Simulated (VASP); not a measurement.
The system is SnAu (Yuanjiangite).

```
Sn Au
1.0
     4.32830    0.00000    0.00000
    -2.16415    3.74841    0.00000
     0.00000    0.00000    5.56301
Sn Au
2 2
Cartesian
  0.0000 2.4989 1.3908
  2.1641 1.2495 4.1723
  0.0000 0.0000 0.0000
  0.0000 0.0000 2.7815
```

Program: VASP 6.6.1. Alike in all runs: task band structure; no spin polarisation; cell as given; k mesh 12 × 12 × 7; cutoff (eV) 520; smearing methfessel-paxton 0.1 eV.

Problem. Order these runs on this cell by their pressure, lowest first.
A. level PBEsol; potentials or basis VASP PAW PBE potentials, release 64 (Sn_d, Au)
B. level LDA; potentials or basis VASP PAW LDA potentials, release 64 (Sn_d, Au)
C. level r2SCAN; potentials or basis VASP PAW PBE potentials, release 64 (Sn_d, Au)

Solution. B (-2.3 GPa), A (-0.1 GPa), C (1.9 GPa).

Caveats: the PAW data sets were made with another functional, which shifts forces and pressure a little (some runs).

Wall time of the runs with 4 atoms in the input: PBEsol band structure, 46 s; LDA band structure, 52 s; r2SCAN band structure, 3.1 min. They ran on 4 MPI ranks of Intel Xeon 6975P-C (Granite Rapids). The times give a sense of scale, and aren't a controlled comparison. The hosts were shared with other jobs.
